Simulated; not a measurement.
## Calculated with an electronic-structure code: KSO2F, single run

Input:

```yaml
crystal:
  lattice:
    - [6.977849, 0.0, 0.0]
    - [0.0, 5.675892, 0.0]
    - [-1.421739, 0.0, 4.44686]
  atoms:
    - { symbol: O, position: [0.6891, 0.0363, 0.3323] }
    - { symbol: O, position: [0.3109, 0.5363, 0.6677] }
    - { symbol: O, position: [0.3109, 0.9637, 0.6677] }
    - { symbol: O, position: [0.6891, 0.4637, 0.3323] }
    - { symbol: K, position: [0.2894, 0.25, 0.1517] }
    - { symbol: K, position: [0.7106, 0.75, 0.8483] }
    - { symbol: F, position: [0.8814, 0.25, 0.7818] }
    - { symbol: F, position: [0.1186, 0.75, 0.2182] }
    - { symbol: S, position: [0.8278, 0.25, 0.4245] }
    - { symbol: S, position: [0.1722, 0.75, 0.5755] }
  symmetry: { tolerance: 0.0003 }
kpoints:
  mp_grid: { grid: [1, 1, 1], shift: [0, 0, 0] }
magnetization:
  spin_polarized: false
scf:
  occupations: { method: fermi_dirac }
  max_iter: 60
hamiltonian:
  pseudopotentials: { kind: paw }
  xc: pbe
basis:
  ecutwfc: 420
output:
  forces: true
  stress: true
  eigenvalues: true
```

Launch command:

```bash
dft run input.yaml --threads 1 --pin off --max-ram 2560MiB --backend cpu --events-out ev --progress --plain --runs-dir out
```

Origin of the cell: a database entry, scaled a little.

The smearing width isn't typed, so it takes its default of 0.1 eV.

Output (shortened):

```
Pseudopotentials: kind: paw
Pseudopotential: O, paw, valence charge 6, recommended cutoff 420 eV (normal), O.paw
Pseudopotential: K, paw, valence charge 9, recommended cutoff 420 eV (normal), K.paw
Pseudopotential: F, paw, valence charge 7, recommended cutoff 420 eV (normal), F.paw
Pseudopotential: S, paw, valence charge 6, recommended cutoff 420 eV (normal), S.paw
Functional definition: PBE
  exchange = pbe_x(kappa = kappa, mu = beta*pi^2/3)
  correlation = pbe_c(beta = beta)
Crystal: 10 atoms, lattice volume = 176.120 Å³
Basis set: ecut = 420 eV, 3451 PW (Γ), exchange–correlation on 96×80×64 points (8 copies of the dense FFT grid, shifted against one another)
Bands: 44, of which v1, the nominal top of the filled ones, is band 34 counted from 1 (33 counted from 0)
Symmetry: 4 space group operations
[… 10 lines left out …]
Initial density: superposition of atomic densities (neutral atoms: chi_scale 0, normalization atom), corrected by the library's trained network
Functional: x = pbe(κ = 0.804, μ = 0.219515), c = pbe(β = 0.066725)
SCF iter   1: F=—  HF=-8768.107986 eV  Δρ=8.66e-3  dr2=1.00e-1
SCF iter   2: F=—  HF=-8768.088645 eV  Δρ=4.36e-3  dr2=1.53e-2  defer=4
SCF iter   3: F=—  HF=-8768.088746 eV  Δρ=1.86e-3  dr2=3.28e-3  defer=4
SCF iter   4: F=—  HF=-8768.090357 eV  Δρ=5.04e-4  dr2=3.19e-4  defer=4
SCF iter   5: F=—  HF=-8768.090585 eV  Δρ=8.13e-5  dr2=1.55e-5  defer=4
SCF iter   6: F=—  HF=-8768.090367 eV  Δρ=1.89e-5  dr2=6.64e-7  defer=4
SCF iter   7: F=-8768.090368 eV  HF=-8768.090368 eV  Δρ=3.60e-6  dr2=2.68e-8
SCF 1 converged in 7 iterations: F = -8768.090368 eV  dr2 = 2.68e-8
SCF converged after 7 iterations
Free energy (F): -8768.090368 eV
Harris-Foulkes:  -8768.090368 eV  (|F-HF|=1.64e-8)
Internal energy: -8768.090368 eV  (E = F + TS)
E sigma→0 (E₀):  -8768.090368 eV
Fermi energy:    4.940947 eV
[… 21 lines left out …]
  atom   6  K     -0.353536    -0.000000    -0.203711
  atom   7  F     -0.069633     0.000000     3.470010
  atom   8  F      0.069633    -0.000000    -3.470010
  atom   9  S     -2.531551    -0.000000    -5.433469
  atom  10  S      2.531551     0.000000     5.433469
  max |Σ_I F_I| component: 8.88e-16 eV/Å
--- Stress (GPa, compression-positive) ---
       -3.464011      -0.000000      -1.973827
       -0.000000      -0.689923       0.000000
       -1.973826       0.000000       4.880902
  P = ⅓ Tr σ = 0.2423 GPa (2.423 kbar)
```

**Question.** Why shouldn't this run be trusted?

**Answer.** It holds one k-point for a small cell: `kpoints.mp_grid.grid` typed as [1, 1, 1]. Self-consistency was reached. Its numbers aren't properties of the system.

Time: 1.2 s on 1 thread of Arm Neoverse V2 (shared host), peak memory 0.3 GiB, from the program's own first density.
